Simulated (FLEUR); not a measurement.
# AgAu (R-3m) in FLEUR: further runs, part 2 of 2

FLEUR MaX-R8.1 (later development tree). Earlier steps stand in the parts before.

**3. Equation of state, r2SCAN, 16.36 Å³/atom (volume scaled by 0.94)**

Changes to inp.xml since step 2:

```diff
@@ -6,3 +6,3 @@
    <calculationSetup>
-      <cutoffs Kmax="4.21" Gmax="13.0" GmaxXC="13.0" numbands="0"/>
+      <cutoffs Kmax="4.34" Gmax="13.4" GmaxXC="13.4" numbands="0"/>
       <scfLoop itmax="80" minDistance="0.0001" maxIterBroyd="30" imix="Anderson" alpha="0.05" precondParam="0.0" spinf="2.0" sdNocoIR="T"/>
@@ -27,3 +27,3 @@
       <xi:include xmlns:xi="http://www.w3.org/2001/XInclude" href="sym.xml"> </xi:include>
-      <bulkLattice scale="1.0">
+      <bulkLattice scale="0.9795861087">
          <bravaisMatrix>
@@ -37,3 +37,3 @@
       <species name="Gold (Au)" element="Au" atomicNumber="79">
-         <mtSphere radius="2.33" gridPoints="771" logIncrement="0.017"/>
+         <mtSphere radius="2.26" gridPoints="771" logIncrement="0.017"/>
          <atomicCutoffs lmax="9" lnonsphr="9"/>
@@ -52,3 +52,3 @@
       <species name="Silver (Ag)" element="Ag" atomicNumber="47">
-         <mtSphere radius="2.55" gridPoints="843" logIncrement="0.015"/>
+         <mtSphere radius="2.47" gridPoints="843" logIncrement="0.015"/>
          <atomicCutoffs lmax="10" lnonsphr="10"/>
```

Potentials or basis: all-electron, FLAPW.

The run is started by

```bash
$ inpgen -f crystal.txt -profile fastHighL
$ # inp.xml edited to the form shown
$ fleur_MPI
```

What it wrote:

```text
Welcome to FLEUR        (www.flapw.de)
      MaX-Release 8.1          (www.max-centre.eu)
 func_ids         498         497         498         497
 MetaGGA potential functional detected - V_tau will be computed
 Auxiliary Potential for radial basis: exchange=         117  correlation=         130
The functional 'Re-regularized SCAN exchange by Furness et al' is an exchange functional, it belongs to the 'MGGA' family and is defined in the reference(s):
[1] J. W. Furness, A. D. Kaplan, J. Ning, J. P. Perdew, and J. Sun.,  J. Phys. Chem. Lett. 11, 8208-8215 (2020)
[2] J. W. Furness, A. D. Kaplan, J. Ning, J. P. Perdew, and J. Sun.,  J. Phys. Chem. Lett. 11, 9248-9248 (2020)
The functional 'Re-regularized SCAN correlation by Furness et al' is a correlation functional, it belongs to the 'MGGA' family and is defined in the reference(s):
[1] J. W. Furness, A. D. Kaplan, J. Ning, J. P. Perdew, and J. Sun.,  J. Phys. Chem. Lett. 11, 8208-8215 (2020)
[2] J. W. Furness, A. D. Kaplan, J. Ning, J. P. Perdew, and J. Sun.,  J. Phys. Chem. Lett. 11, 9248-9248 (2020)
 Using same functional for VXC and EXC

 ========== k-point set info ==========
 Selected k-point list: default-1
 k-point list type: mesh
 11 x 11 x 11
 Number of k points: 146

 ------------Calculation Setup---------------------------
 Number of MPI-tasks      :            1
 Number of PE/node        :            1
 Number of OMP-threads    :            1
 Most efficient MPI parallelization for:
           1           2          73         146
 Additional eigenvalue parallelization possible
 Number of basis functions:          395
 Approximate size of matrices (H+S) per k-point:         0.002 GB
 --------------------------------------------------------
The functional 'Hammer, Hansen, and Norskov' is an exchange functional, it belongs to the 'GGA' family and is defined in the reference(s):
[1] B. Hammer, L. B. Hansen, and J. K. Nørskov.,  Phys. Rev. B 59, 7413 (1999)
The functional 'Perdew, Burke & Ernzerhof' is a correlation functional, it belongs to the 'GGA' family and is defined in the reference(s):
[1] J. P. Perdew, K. Burke, and M. Ernzerhof.,  Phys. Rev. Lett. 77, 3865 (1996)
[2] J. P. Perdew, K. Burke, and M. Ernzerhof.,  Phys. Rev. Lett. 78, 1396 (1997)
 Using same functional for VXC and EXC
 Using auxiliary GGA potential for the first iteration of MetaGGA calculation.
 Reset of history
 Reset of history
 Iteration:     1   Distance:      53.21866485 me/bohr^3
The functional 'Hammer, Hansen, and Norskov' is an exchange functional, it belongs to the 'GGA' family and is defined in the reference(s):
[1] B. Hammer, L. B. Hansen, and J. K. Nørskov.,  Phys. Rev. B 59, 7413 (1999)
The functional 'Perdew, Burke & Ernzerhof' is a correlation functional, it belongs to the 'GGA' family and is defined in the reference(s):
[1] J. P. Perdew, K. Burke, and M. Ernzerhof.,  Phys. Rev. Lett. 77, 3865 (1996)
[2] J. P. Perdew, K. Burke, and M. Ernzerhof.,  Phys. Rev. Lett. 78, 1396 (1997)
 Using same functional for VXC and EXC
 Iteration:     2   Distance:      49.96272718 me/bohr^3
The functional 'Hammer, Hansen, and Norskov' is an exchange functional, it belongs to the 'GGA' family and is defined in the reference(s):
[1] B. Hammer, L. B. Hansen, and J. K. Nørskov.,  Phys. Rev. B 59, 7413 (1999)
The functional 'Perdew, Burke & Ernzerhof' is a correlation functional, it belongs to the 'GGA' family and is defined in the reference(s):
[1] J. P. Perdew, K. Burke, and M. Ernzerhof.,  Phys. Rev. Lett. 77, 3865 (1996)
[2] J. P. Perdew, K. Burke, and M. Ernzerhof.,  Phys. Rev. Lett. 78, 1396 (1997)
 Using same functional for VXC and EXC
 Iteration:     3   Distance:      47.40107986 me/bohr^3
The functional 'Hammer, Hansen, and Norskov' is an exchange functional, it belongs to the 'GGA' family and is defined in the reference(s):
[1] B. Hammer, L. B. Hansen, and J. K. Nørskov.,  Phys. Rev. B 59, 7413 (1999)
The functional 'Perdew, Burke & Ernzerhof' is a correlation functional, it belongs to the 'GGA' family and is defined in the reference(s):
[1] J. P. Perdew, K. Burke, and M. Ernzerhof.,  Phys. Rev. Lett. 77, 3865 (1996)
[2] J. P. Perdew, K. Burke, and M. Ernzerhof.,  Phys. Rev. Lett. 78, 1396 (1997)
 Using same functional for VXC and EXC
 Iteration:     4   Distance:       8.86602381 me/bohr^3
The functional 'Hammer, Hansen, and Norskov' is an exchange functional, it belongs to the 'GGA' family and is defined in the reference(s):
[1] B. Hammer, L. B. Hansen, and J. K. Nørskov.,  Phys. Rev. B 59, 7413 (1999)
The functional 'Perdew, Burke & Ernzerhof' is a correlation functional, it belongs to the 'GGA' family and is defined in the reference(s):
[1] J. P. Perdew, K. Burke, and M. Ernzerhof.,  Phys. Rev. Lett. 77, 3865 (1996)
[2] J. P. Perdew, K. Burke, and M. Ernzerhof.,  Phys. Rev. Lett. 78, 1396 (1997)
 Using same functional for VXC and EXC
 Iteration:     5   Distance:       1.64316287 me/bohr^3
The functional 'Hammer, Hansen, and Norskov' is an exchange functional, it belongs to the 'GGA' family and is defined in the reference(s):
[... 53 lines left out ...]
 Using same functional for VXC and EXC
 Iteration:    13   Distance:       0.00115611 me/bohr^3
The functional 'Hammer, Hansen, and Norskov' is an exchange functional, it belongs to the 'GGA' family and is defined in the reference(s):
[1] B. Hammer, L. B. Hansen, and J. K. Nørskov.,  Phys. Rev. B 59, 7413 (1999)
The functional 'Perdew, Burke & Ernzerhof' is a correlation functional, it belongs to the 'GGA' family and is defined in the reference(s):
[1] J. P. Perdew, K. Burke, and M. Ernzerhof.,  Phys. Rev. Lett. 77, 3865 (1996)
[2] J. P. Perdew, K. Burke, and M. Ernzerhof.,  Phys. Rev. Lett. 78, 1396 (1997)
 Using same functional for VXC and EXC
 Iteration:    14   Distance:       0.00043219 me/bohr^3
The functional 'Hammer, Hansen, and Norskov' is an exchange functional, it belongs to the 'GGA' family and is defined in the reference(s):
[1] B. Hammer, L. B. Hansen, and J. K. Nørskov.,  Phys. Rev. B 59, 7413 (1999)
The functional 'Perdew, Burke & Ernzerhof' is a correlation functional, it belongs to the 'GGA' family and is defined in the reference(s):
[1] J. P. Perdew, K. Burke, and M. Ernzerhof.,  Phys. Rev. Lett. 77, 3865 (1996)
[2] J. P. Perdew, K. Burke, and M. Ernzerhof.,  Phys. Rev. Lett. 78, 1396 (1997)
 Using same functional for VXC and EXC
 Iteration:    15   Distance:       0.00014282 me/bohr^3
The functional 'Hammer, Hansen, and Norskov' is an exchange functional, it belongs to the 'GGA' family and is defined in the reference(s):
[1] B. Hammer, L. B. Hansen, and J. K. Nørskov.,  Phys. Rev. B 59, 7413 (1999)
The functional 'Perdew, Burke & Ernzerhof' is a correlation functional, it belongs to the 'GGA' family and is defined in the reference(s):
[1] J. P. Perdew, K. Burke, and M. Ernzerhof.,  Phys. Rev. Lett. 77, 3865 (1996)
[2] J. P. Perdew, K. Burke, and M. Ernzerhof.,  Phys. Rev. Lett. 78, 1396 (1997)
 Using same functional for VXC and EXC
 Iteration:    16   Distance:       0.00003282 me/bohr^3

 ********************************************************************
 Run finished successfully
 Stop message:
   all done
 ********************************************************************
```

Wall time 5.9 min (1 thread of Arm Neoverse N1, shared host); peak memory 0.11 GiB.

Results:

```yaml
Free_energy: -662967.0004 eV
Band_gap_on_the_k_mesh: none (metal or under the smearing width)
Valence_electrons_inside_the_program's_atomic_spheres: Au 16.70; Ag 17.77 (radii Au 2.26, Ag 2.47 bohr)
```

Caveat: the meta-GGA is that of a development version, with a GGA for the radial functions and cores and without core tails.

**4. Equation of state, r2SCAN, 16.71 Å³/atom (volume scaled by 0.96)**

Changes to inp.xml since step 3:

```diff
@@ -27,3 +27,3 @@
       <xi:include xmlns:xi="http://www.w3.org/2001/XInclude" href="sym.xml"> </xi:include>
-      <bulkLattice scale="0.9795861087">
+      <bulkLattice scale="0.9864848297">
          <bravaisMatrix>
```

The run is started by

```bash
$ inpgen -f crystal.txt -profile fastHighL
$ # inp.xml edited to the form shown
$ fleur_MPI
```

Run time: 6 min. Hardware: 1 thread of Arm Neoverse N1, shared host; peak memory 0.11 GiB.

The run converged. Its results:

- Free energy: -662967.0324 eV
- Band gap on the k mesh: none (metal or under the smearing width)
- Valence electrons inside the program's atomic spheres: Au 16.69; Ag 17.74 (radii Au 2.26, Ag 2.47 bohr)

Caveat: the meta-GGA is that of a development version, with a GGA for the radial functions and cores and without core tails.

**5. Equation of state, r2SCAN, 17.41 Å³/atom**

Changes to inp.xml since step 4:

```diff
@@ -27,3 +27,3 @@
       <xi:include xmlns:xi="http://www.w3.org/2001/XInclude" href="sym.xml"> </xi:include>
-      <bulkLattice scale="0.9864848297">
+      <bulkLattice scale="1.0000000000">
          <bravaisMatrix>
```

The run is started by

```bash
$ inpgen -f crystal.txt -profile fastHighL
$ # inp.xml edited to the form shown
$ fleur_MPI
```

Wall time 6.5 min (1 thread of Arm Neoverse N1, shared host); peak memory 0.11 GiB.

It converged, with:

```
Free energy                                           : -662967.0545 eV
Band gap on the k mesh                                : none (metal or under the smearing width)
Valence electrons inside the program's atomic spheres : Au 16.66; Ag 17.70 (radii Au 2.26, Ag 2.47 bohr)
```

Caveat: the meta-GGA is that of a development version, with a GGA for the radial functions and cores and without core tails.

**6. Equation of state, r2SCAN, 18.10 Å³/atom (volume scaled by 1.04)**

Changes to inp.xml since step 5:

```diff
@@ -27,3 +27,3 @@
       <xi:include xmlns:xi="http://www.w3.org/2001/XInclude" href="sym.xml"> </xi:include>
-      <bulkLattice scale="1.0000000000">
+      <bulkLattice scale="1.0131594038">
          <bravaisMatrix>
```

Potentials or basis: all-electron, FLAPW.

The run is started by

```bash
$ inpgen -f crystal.txt -profile fastHighL
$ # inp.xml edited to the form shown
$ fleur_MPI
```

Wall time 6.9 min (1 thread of Arm Neoverse N1, shared host); peak memory 0.11 GiB.

It converged, with:

| Property | Result |
| --- | --- |
| Free energy | -662967.0321 eV |
| Band gap on the k mesh | none (metal or under the smearing width) |
| Valence electrons inside the program's atomic spheres | Au 16.64; Ag 17.66 (radii Au 2.26, Ag 2.47 bohr) |

Caveat: the meta-GGA is that of a development version, with a GGA for the radial functions and cores and without core tails.

**7. Equation of state, r2SCAN, 18.45 Å³/atom (volume scaled by 1.06)**

Changes to inp.xml since step 6:

```diff
@@ -27,3 +27,3 @@
       <xi:include xmlns:xi="http://www.w3.org/2001/XInclude" href="sym.xml"> </xi:include>
-      <bulkLattice scale="1.0131594038">
+      <bulkLattice scale="1.0196128224">
          <bravaisMatrix>
```

The run is started by

```bash
$ inpgen -f crystal.txt -profile fastHighL
$ # inp.xml edited to the form shown
$ fleur_MPI
```

Wall time 7 min (1 thread of Arm Neoverse N1, shared host); peak memory 0.11 GiB.

It converged, with:

```yaml
Free_energy: -662967.0076 eV
Band_gap_on_the_k_mesh: none (metal or under the smearing width)
Valence_electrons_inside_the_program's_atomic_spheres: Au 16.63; Ag 17.65 (radii Au 2.26, Ag 2.47 bohr)
```

Caveat: the meta-GGA is that of a development version, with a GGA for the radial functions and cores and without core tails.

**8. Equation of state, r2SCAN**

Potentials or basis: all-electron, FLAPW.

No new run: the results of the series are fitted here.

What came out:

| Property | Result |
| --- | --- |
| Equilibrium volume | 17.37 Å³/atom |
| Bulk modulus at fixed shape and positions | 129 GPa |

Energy against volume, from the lowest point:
```
volume (Å³/atom)  energy (meV/atom)
          16.364              27.03
          16.712              11.02
          17.408               0.00
          18.104              11.19
          18.453              23.43
```

Caveat: the meta-GGA is that of a development version, with a GGA for the radial functions and cores and without core tails; the cell was scaled at fixed shape and fractional positions, which overstates the stiffness of a crystal with free parameters, most of all of layers and chains. The run has no spin-orbit coupling, so splittings on Au are missing.
